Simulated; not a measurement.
**NiO2: the effect of functional**

The system is NiO2.

```xyz
3
Lattice="2.7988 0.0000 0.0000 -1.3994 2.4238 0.0000 0.0000 0.0000 4.6183" Properties=species:S:1:pos:R:3 pbc="T T T"
Ni    0.0000    0.0000    2.3091
O     0.0000    1.6159    1.3576
O     1.3994    0.8079    3.2607
```

The cell comes from a database or a generator and needn't be the stable form of this composition.

Alike in all runs:

```yaml
Program: an electronic-structure code
Task: band structure
Potentials_or_basis: all-electron LAPW, scalar-relativistic
Cutoff: 440 eV (chosen from the basis error)
Basis_error_allowed: 0.002 eV/atom
k_mesh: 11 × 11 × 6
Occupations: fermi-dirac, width 0.05 eV
Spin: collinear spin, ferromagnetic start
Starting_moments: "[1.0, 0.0, 0.0] μB"
```

```tsv
functional	gap on the mesh (eV)	pressure (GPa)	largest force (eV/Å)
PBEsol	0.90	-4.6	0.48
LDA	?	?	?
r2SCAN	1.39	-5.2	0.41
```

**Question.** What does the run with functional LDA give?

**Answer.** gap on the mesh 0.83 eV; pressure -11.0 GPa; largest force 0.86 eV/Å.

Caveats: the starting moments weren't kept.

A k mesh can miss the band edges.

Wall time of the runs with 3 atoms in the input: LDA band structure, 22 s; PBEsol band structure, 23 s; r2SCAN band structure, 35 s. They ran on 4 threads of Arm Neoverse V2. This isn't a like-for-like benchmark. The hosts were shared with other jobs. The program was a development build.
